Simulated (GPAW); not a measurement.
# GaN (P6_3mc) in GPAW: settings compared, part 2 of 2

GPAW 26.7.0. Earlier steps stand in the parts before.

## (3) Relaxation of cell and atoms, PBEsol+D3(BJ)

Contents of run.py:

```python
from ase import Atoms
from ase.calculators.mixing import SumCalculator
from ase.filters import FrechetCellFilter
from ase.io import write
from ase.optimize import LBFGS
from dftd3.ase import DFTD3
from gpaw import GPAW, PW, setup_paths

setup_paths.insert(0, '.')

atoms = Atoms(['Ga', 'Ga', 'N', 'N'],
              cell=[[3.18, 0.0, 0.0],
                    [-1.59, 2.753960784, 0.0],
                    [0.0, 0.0, 5.166]],
              scaled_positions=[[0.6666666667, 0.3333333333, 0.5],
                                [0.3333333333, 0.6666666667, 0.0],
                                [0.6666666667, 0.3333333333, 0.875],
                                [0.3333333333, 0.6666666667, 0.375]],
              pbc=True)

calc = GPAW(mode=PW(800),
            xc='PBEsol',
            kpts={'size': (7, 7, 4), 'gamma': True},
            occupations={'name': 'fermi-dirac', 'width': 0.05},
            nbands=18,
            convergence={'density': 1e-05, 'energy': 1e-05},
            maxiter=150,
            txt='gpaw.txt')
atoms.calc = SumCalculator([calc, DFTD3(method='pbesol', damping='d3bj')])
opt = LBFGS(FrechetCellFilter(atoms), trajectory='relax.traj', logfile='-')
done = opt.run(fmax=0.05, steps=100)
calc.write('gs.gpw')
write('result.traj', atoms)
print('Converged:', done)
print('Cell:', atoms.cell.cellpar().round(4))
print('Volume:', round(atoms.get_volume(), 4))
print(atoms.get_scaled_positions().round(5))
```

Potentials or basis: PAW data sets generated in the run's folder for this functional, pw.

Command:

```sh
gpaw-setup -f PBEsol Ga N
OMP_NUM_THREADS=1 python run.py
```

gpaw.txt:

```text
__  _  _
 | _ |_)|_||  |
 |__||  | ||/\| - 26.7.0

Input parameters:
  mode=PW(ecut=800.0),
  convergence={'density': 1e-05, 'energy': 1e-05},
  kpts=MonkhorstPack(size=(7, 7, 4), gamma=True),
  maxiter=150,
  nbands=18,
  occupations=Occupations(name='fermi-dirac', width=0.05),
  xc=XC(name='PBEsol')

Diagonalizing LCAO Hamiltonian
Converting LCAO to pw mode

           N

           Ga
        N

        Ga

Atoms  # Å, Bohr magnetons
|   | symbol |         x |        y |        z |    initial magnetic moments |
|---|--------|-----------|----------|----------|-----------------------------|
| 0 |     Ga |  1.590000 | 0.917987 | 2.583000 | ( 0.0000,  0.0000,  0.0000) |
| 1 |     Ga | -0.000000 | 1.835974 | 0.000000 | ( 0.0000,  0.0000,  0.0000) |
| 2 |      N |  1.590000 | 0.917987 | 4.520250 | ( 0.0000,  0.0000,  0.0000) |
| 3 |      N | -0.000000 | 1.835974 | 1.937250 | ( 0.0000,  0.0000,  0.0000) |

Unit cell  # Å
| periodic |         x |        y |        z |  lengths |     angles |
|----------|-----------|----------|----------|----------|------------|
|      yes |  3.180000 | 0.000000 | 0.000000 | 3.180000 |  90.000000 |
|      yes | -1.590000 | 2.753961 | 0.000000 | 3.180000 |  90.000000 |
|      yes |  0.000000 | 0.000000 | 5.166000 | 5.166000 | 120.000000 |

Number of symmetries: 6
Symmetry operations  # r_c * U_cc + t_c -> r_c
|   | kind |            matrix            |
|---|------|------------------------------|
| 0 |  σ   |  1, 1, 0,  0,-1, 0,  0, 0, 1 |
| 1 |  E   |  1, 0, 0,  0, 1, 0,  0, 0, 1 |
| 2 |  C3  |  0, 1, 0, -1,-1, 0,  0, 0, 1 |
| 3 |  σ   |  0,-1, 0, -1, 0, 0,  0, 0, 1 |
| 4 |  σ   | -1, 0, 0,  1, 1, 0,  0, 0, 1 |
| 5 |  C3  | -1,-1, 0,  1, 0, 0,  0, 0, 1 |

BZ-sampling:
  Number of BZ points: 196
  Number of IBZ points: 28

  Monkhorst-Pack size: [7, 7, 4]
  Monkhorst-Pack shift: [0.0, 0.0, 0.125]

K-points  # in reciprocal-cell coordinates
|     |                                coordinates |     weight |
|-----|--------------------------------------------|------------|
|   0 | (  0.00000000,   0.00000000,   0.00000000) | 0.00510204 |
|   1 | (  0.00000000,   0.00000000,   0.25000000) | 0.01020408 |
|   2 | (  0.00000000,   0.00000000,   0.50000000) | 0.00510204 |
|   3 | (  0.14285714,   0.00000000,  -0.25000000) | 0.03061224 |
|   4 | (  0.14285714,   0.00000000,   0.00000000) | 0.03061224 |
|   5 | (  0.14285714,   0.00000000,   0.25000000) | 0.03061224 |
|   6 | (  0.14285714,   0.00000000,   0.50000000) | 0.03061224 |
|   7 | (  0.28571429,  -0.14285714,   0.00000000) | 0.03061224 |
|   8 | (  0.28571429,  -0.14285714,   0.25000000) | 0.06122449 |
|   9 | (  0.28571429,  -0.14285714,   0.50000000) | 0.03061224 |
| ... |                                            |            |
|  27 | (  0.42857143,   0.42857143,   0.50000000) | 0.03061224 |

Plane wave coefficients: 2352
Cutoff: 800.0 eV

Spin-components: 1 (collinear spins)
Bands:           18
Projectors:      20
Spin-degeneracy: 2
Datatype:        complex128

Parallelization:
  kpt:    1
  domain: 1
  band:   1

Density:
  Valence electrons: 16.0
  Components: 1
  Grid points: [21 21 35]
  Charge: 0.0  # |e|

Potential:
  Grid points: [21 21 35]

species:
  Ga:
    name:    Gallium
    Z:       31.0
    valence: 3
    core:    28
    charge:  0.0  # [|e|]
    compensation charges:
      type: gauss
      rc: 0.37  # [Å]
      lmax: 2
    cutoffs:
      filter: 2.06  # [Å]
      core: 4.17  # [Å]
    projectors
    | kind |    occ | energy [eV] | rcut [Å] |
    |------|--------|-------------|----------|
    |   4s |  2.000 |      -8.959 |    1.164 |
    |   4p |  1.000 |      -2.572 |    1.164 |
    |    s |        |      18.252 |    1.164 |
    |    p |        |      24.640 |    1.164 |
    |    d |        |       0.000 |    1.164 |

    Using partial waves for Ga as LCAO basis

  N:
    name:    Nitrogen
    Z:       7.0
    valence: 5
    core:    2
    charge:  0.0  # [|e|]
    compensation charges:
      type: gauss
      rc: 0.18  # [Å]
      lmax: 2
    cutoffs:
      filter: 1.11  # [Å]
      core: 0.96  # [Å]
    projectors
    | kind |    occ | energy [eV] | rcut [Å] |
    |------|--------|-------------|----------|
    |   2s |  2.000 |     -18.455 |    0.603 |
    |   2p |  3.000 |      -7.035 |    0.529 |
    |    s |        |       8.756 |    0.603 |
    |    p |        |      20.177 |    0.529 |
    |    d |        |       0.000 |    0.577 |

    Using partial waves for N as LCAO basis

Reference energy: -108640.810967  # eV

eigensolver:
  PPCG
  Converge bands: occupied
  niter=2

density mixing:
  MSR1-Mixer
  Pratt-step length: 0.05
  Maximum mixing coefficient: 0.75
  Old densities: 10
  SVD Regularization: 0.005
  Good broyden scale: 1.0
  Trust region scale: 1.0
  Backstep threshold: 4.0
  History deletion threshold: 6.0
  Fourier metric: weight=20.0, sigma=0.015

occupation numbers:
  Fermi-Dirac:
    width: 0.0500  # eV

poisson solver:
  ecut: 6400.0  # eV

xc functional:
  name: PBEsol with 2 nearest neighbor stencil

convergence criteria:
- Maximum integral of absolute [dens]ity change: 1e-05 electrons / valence electron
- Maximum [total energy] change in last 3 cyles: 1e-05 eV / valence electron
- Maximum integral of absolute [eigenst]ate change: 4e-08 eV^2 / valence electron
maximum number of iterations: 150

SCF iterations
|iter     | |      energy | eigst |  dens |
|---------|-|-------------|-------|-------|
|iter:   1| |  -29.471710 | -0.15 |       |
|iter:   2| |  -28.554080 | -1.86 | -0.58 |
|iter:   3| |  -26.045483 | -0.56 | -0.63 |
|iter:   4| |  -26.036597 | -2.90 | -1.31 |
|iter:   5| |  -26.034643 | -3.47 | -1.58 |
|iter:   6| |  -26.034650 | -5.53 | -2.91 |
|iter:   7| |  -26.034663c| -6.28 | -3.25 |
|iter:   8| |  -26.034663c| -7.78c| -4.26 |
|iter:   9| |  -26.034663c| -7.92c| -4.80 |
|iter:  10| |  -26.034663c| -8.48c| -5.06c|

Converged in 10 steps
Energy contributions relative to reference atoms: (reference = -108640.810967)
[... 897 lines left out ...]
Reference energy: -108640.810967  # eV

eigensolver:
  PPCG
  Converge bands: occupied
  niter=2

density mixing:
  MSR1-Mixer
  Pratt-step length: 0.05
  Maximum mixing coefficient: 0.75
  Old densities: 10
  SVD Regularization: 0.005
  Good broyden scale: 1.0
  Trust region scale: 1.0
  Backstep threshold: 4.0
  History deletion threshold: 6.0
  Fourier metric: weight=20.0, sigma=0.015

occupation numbers:
  Fermi-Dirac:
    width: 0.0500  # eV

poisson solver:
  ecut: 6400.0  # eV

xc functional:
  name: PBEsol with 2 nearest neighbor stencil

convergence criteria:
- Maximum integral of absolute [dens]ity change: 1e-05 electrons / valence electron
- Maximum [total energy] change in last 3 cyles: 1e-05 eV / valence electron
- Maximum integral of absolute [eigenst]ate change: 4e-08 eV^2 / valence electron
maximum number of iterations: 150

SCF iterations
|iter     | |      energy | eigst |  dens |
|---------|-|-------------|-------|-------|
|iter:   1| |  -26.090915 | -2.36 |       |
|iter:   2| |  -26.090651 | -4.74 | -2.32 |
|iter:   3| |  -26.089384 | -4.06 | -2.36 |
|iter:   4| |  -26.089388 | -5.36 | -3.05 |
|iter:   5| |  -26.089392c| -6.85 | -3.63 |
|iter:   6| |  -26.089393c| -7.74c| -3.98 |
|iter:   7| |  -26.089393c| -8.81c| -5.04c|

Converged in 7 steps
Energy contributions relative to reference atoms: (reference = -108640.810967)

Energy contributions:
  Kinetic:          61.202802
  Coulomb:         -54.374526
  Zero:              0.287044
  External:          0.000000
  Xc:              -33.204712
  Entropy:          -0.000000
  Spinorbit:         0.000000
  ----------------------------
  Free energy:     -26.089393
  Extrapolated:    -26.089393

dipole moment: (-0.000025, -0.000039, 14.559892)  # |e|*Ang

Fermi level: 7.028
Eigenvalues  # (at kpt = [0.000, 0.000, 0.000])
| band index |      eig [eV] | occ [0-2] |
|------------|---------------|-----------|
|          0 |        -9.664 |     2.000 |
|          1 |        -7.358 |     2.000 |
|          2 |        -0.861 |     2.000 |
|          3 |         5.061 |     2.000 |
|          4 |         5.061 |     2.000 |
|          5 |         6.060 |     2.000 |
[... 8 lines left out ...]
|         14 |        17.631 |     0.000 |
|         15 |        17.631 |     0.000 |
|        ... |               |           |
|         17 |        21.135 |     0.000 |

Gap: 1.857 eV
Transition (v -> c):
  (s=0, k=0, n=7, [0.00, 0.00, 0.00]) -> (s=0, k=0, n=8, [0.00, 0.00, 0.00])
No difference between direct/indirect transitions

Stress tensor  # eV/Ang^3
|         x |         y |         z |
|-----------|-----------|-----------|
| -0.019200 | -0.000000 |  0.000000 |
| -0.000000 | -0.019200 | -0.000000 |
|  0.000000 | -0.000000 | -0.017264 |

Forces  # eV/Ang
|        x |        y |        z |
|----------|----------|----------|
| -0.00000 |  0.00000 |  0.02407 |  # Ga   0
|  0.00000 | -0.00000 |  0.02412 |  # Ga   1
| -0.00000 |  0.00000 | -0.02399 |  # N    2
|  0.00000 |  0.00000 | -0.02396 |  # N    3

# Writing to gs.gpw (mode='')
```

What came out:

```
Free energy                            : -26.9571 eV
Relaxed volume                         : 11.63 Å³/atom
Relaxed cell                           : a = 3.208 Å, b = 3.208 Å, c = 5.218 Å, α = 90.00°, β = 90.00°, γ = 120.00°
Space group after relaxing (to 0.05 Å) : P6_3mc (No. 186)
Energy gained by relaxing              : 7.5 meV/atom
Ionic steps                            : 5
Pressure after relaxing                : -0.1 GPa
Largest force after relaxing           : 0.024 eV/Å
Band gap on the k mesh                 : 1.86 eV, direct
Dispersion energy per atom             : -0.217 eV
```

Forces in eV/Å, atoms in the order of the input:
```
Ga   0.000  0.000  0.023
Ga   0.000  0.000  0.024
N    0.000  0.000 -0.023
N    0.000  0.000 -0.023
```

Step by step:
| step | energy change (eV) | largest force (eV/Å) | pressure (GPa) | volume (Å³) |
| --- | --- | --- | --- | --- |
| 1 | 0.0000 | 0.1780 | 6.09 | 45.24 |
| 2 | -0.0097 | 0.0851 | 5.01 | 45.45 |
| 3 | -0.0272 | 0.1031 | 1.22 | 46.23 |
| 4 | -0.0291 | 0.0814 | 0.45 | 46.40 |
| 5 | -0.0301 | 0.0235 | -0.06 | 46.51 |

Final structure:
```
CELL_PARAMETERS angstrom
3.20820 0.00000 0.00000
-1.60410 2.77838 0.00000
0.00000 0.00000 5.21752
ATOMIC_POSITIONS crystal
Ga 0.66667 0.33333 0.49886
Ga 0.33333 0.66667 0.99886
N 0.66667 0.33333 0.87614
N 0.33333 0.66667 0.37613
```

Caveat: the data sets keep Ga 3d, Li 1s and Be 1s frozen, and some such compounds lay over 1.5 % in volume off other programs; the real-space grid changes only in steps as the cell moves. Zero-point motion and thermal expansion aren't in these numbers.

## (4) Single point, PBE

Contents of run.py:

```python
from ase.dft.bandgap import bandgap
from ase.io import read, write
from ase.units import GPa
from gpaw import GPAW, PW

atoms = read('POSCAR')

calc = GPAW(mode=PW(250),
            xc='PBE',
            kpts={'size': (7, 7, 4), 'gamma': True},
            occupations={'name': 'fermi-dirac', 'width': 0.05},
            nbands=18,
            convergence={'density': 1e-05, 'energy': 1e-05},
            maxiter=100,
            txt='gpaw.txt')
atoms.calc = calc
energy = atoms.get_potential_energy()
forces = atoms.get_forces()
stress = atoms.get_stress()
calc.write('gs.gpw')
write('result.traj', atoms)
print(f'Energy: {energy:.6f} eV')
print('Forces (eV/A):')
print(forces.round(4))
print('Stress (GPa):', (stress / GPa).round(3))
print('Fermi level:', round(calc.get_fermi_level(), 4), 'eV')
print(f'Gap: {bandgap(calc)[0]:.4f} eV, direct: {bandgap(calc, direct=True)[0]:.4f} eV')
```

Contents of POSCAR:

```
GaN
1.0
    3.1800000000      0.0000000000      0.0000000000
   -1.5900000000      2.7539607840      0.0000000000
    0.0000000000      0.0000000000      5.1660000000
Ga N
2 2
Direct
    0.6666666667      0.3333333333      0.5000000000
    0.3333333333      0.6666666667      0.0000000000
    0.6666666667      0.3333333333      0.8750000000
    0.3333333333      0.6666666667      0.3750000000
```

Potentials or basis: GPAW PAW data sets (gpaw-data 1.2.1), pw.

Command:

```sh
OMP_NUM_THREADS=1 python run.py
```

gpaw.txt:

```text
__  _  _
 | _ |_)|_||  |
 |__||  | ||/\| - 26.7.0

Input parameters:
  mode=PW(ecut=250.0),
  convergence={'density': 1e-05, 'energy': 1e-05},
  kpts=MonkhorstPack(size=(7, 7, 4), gamma=True),
  maxiter=100,
  nbands=18,
  occupations=Occupations(name='fermi-dirac', width=0.05),
  xc=XC(name='PBE')

Diagonalizing LCAO Hamiltonian
Converting LCAO to pw mode

           N

           Ga
        N

        Ga

Atoms  # Å, Bohr magnetons
|   | symbol |         x |        y |        z |    initial magnetic moments |
|---|--------|-----------|----------|----------|-----------------------------|
| 0 |     Ga |  1.590000 | 0.917987 | 2.583000 | ( 0.0000,  0.0000,  0.0000) |
| 1 |     Ga | -0.000000 | 1.835974 | 0.000000 | ( 0.0000,  0.0000,  0.0000) |
| 2 |      N |  1.590000 | 0.917987 | 4.520250 | ( 0.0000,  0.0000,  0.0000) |
| 3 |      N | -0.000000 | 1.835974 | 1.937250 | ( 0.0000,  0.0000,  0.0000) |

Unit cell  # Å
| periodic |         x |        y |        z |  lengths |     angles |
|----------|-----------|----------|----------|----------|------------|
|      yes |  3.180000 | 0.000000 | 0.000000 | 3.180000 |  90.000000 |
|      yes | -1.590000 | 2.753961 | 0.000000 | 3.180000 |  90.000000 |
|      yes |  0.000000 | 0.000000 | 5.166000 | 5.166000 | 120.000000 |

Number of symmetries: 6
Symmetry operations  # r_c * U_cc + t_c -> r_c
|   | kind |            matrix            |
|---|------|------------------------------|
| 0 |  σ   |  1, 1, 0,  0,-1, 0,  0, 0, 1 |
| 1 |  E   |  1, 0, 0,  0, 1, 0,  0, 0, 1 |
| 2 |  C3  |  0, 1, 0, -1,-1, 0,  0, 0, 1 |
| 3 |  σ   |  0,-1, 0, -1, 0, 0,  0, 0, 1 |
[... 131 lines left out ...]
maximum number of iterations: 100

SCF iterations
|iter     | |      energy | eigst |  dens |
|---------|-|-------------|-------|-------|
|iter:   1| |   -8.096108 | -0.16 |       |
|iter:   2| |   -7.984501 | -2.50 | -0.72 |
|iter:   3| |   -7.267623 | -2.08 | -0.75 |
|iter:   4| |   -7.235606 | -3.00 | -1.42 |
|iter:   5| |   -7.234115 | -4.03 | -2.13 |
|iter:   6| |   -7.234094 | -5.17 | -2.70 |
|iter:   7| |   -7.234095c| -6.98 | -3.69 |
|iter:   8| |   -7.234095c| -7.63c| -4.01 |
|iter:   9| |   -7.234095c| -8.46c| -4.26 |
|iter:  10| |   -7.234095c| -9.06c| -5.26c|

Converged in 10 steps
Energy contributions relative to reference atoms: (reference = -108732.786066)

Energy contributions:
  Kinetic:          29.067007
  Coulomb:          -8.775267
  Zero:              0.871755
  External:          0.000000
  Xc:              -28.397185
  Entropy:          -0.000811
  Spinorbit:         0.000000
  ----------------------------
  Free energy:      -7.234501
  Extrapolated:     -7.234095

dipole moment: (-0.000023, -0.000040, -11.327051)  # |e|*Ang

Fermi level: 7.720
Eigenvalues  # (at kpt = [0.000, 0.000, 0.000])
| band index |      eig [eV] | occ [0-2] |
|------------|---------------|-----------|
|          0 |       -10.592 |     2.000 |
|          1 |        -8.580 |     2.000 |
|          2 |        -0.404 |     2.000 |
|          3 |         6.089 |     2.000 |
|          4 |         6.089 |     2.000 |
|          5 |         7.469 |     1.987 |
[... 8 lines left out ...]
|         14 |        18.707 |     0.000 |
|         15 |        18.707 |     0.000 |
|        ... |               |           |
|         17 |        21.955 |     0.000 |

Gap: 0.124 eV
Transition (v -> c):
  (s=0, k=0, n=7, [0.00, 0.00, 0.00]) -> (s=0, k=0, n=8, [0.00, 0.00, 0.00])
No difference between direct/indirect transitions

Forces  # eV/Ang
|        x |       y |        z |
|----------|---------|----------|
| -0.00000 | 0.00000 | -0.18502 |  # Ga   0
| -0.00000 | 0.00000 | -0.18504 |  # Ga   1
| -0.00000 | 0.00000 |  0.18366 |  # N    2
|  0.00000 | 0.00000 |  0.18376 |  # N    3

Stress tensor  # eV/Ang^3
|        x |         y |         z |
|----------|-----------|-----------|
| 0.361885 |  0.000000 |  0.000000 |
| 0.000000 |  0.361885 | -0.000000 |
| 0.000000 | -0.000000 |  0.342322 |

# Writing to gs.gpw (mode='')
```

The run converged, but some of its settings lie outside the range that counts as converged, so its numbers aren't taken as properties of the crystal.

What came out:

```
Free energy            : -7.2345 eV
Pressure               : -56.9 GPa
Largest force          : 0.185 eV/Å
Band gap on the k mesh : 0.12 eV, direct
```

Caveat: the cutoff is short for stress and forces, so pressures can be off by a GPa or more; the data sets keep Ga 3d, Li 1s and Be 1s frozen, and some such compounds lay over 1.5 % in volume off other programs; the pressure on the cell as given is tens of GPa.

## (5) Against experiment

Step 2. Measured gap of GaN: 3.503 eV (direct; quoted in “Studying electronic properties in GaN without electrical contacts using γ-γ vs e−-γ Perturbed Angular Correlations”, 2019, pmc:6823545). This calculation gives 2.05 eV (-1.45 eV). Spin-orbit coupling on Ga is left out. The value is that of PBE, without temperature or zero-point motion. Semilocal functionals fall short of measured gaps as a rule.
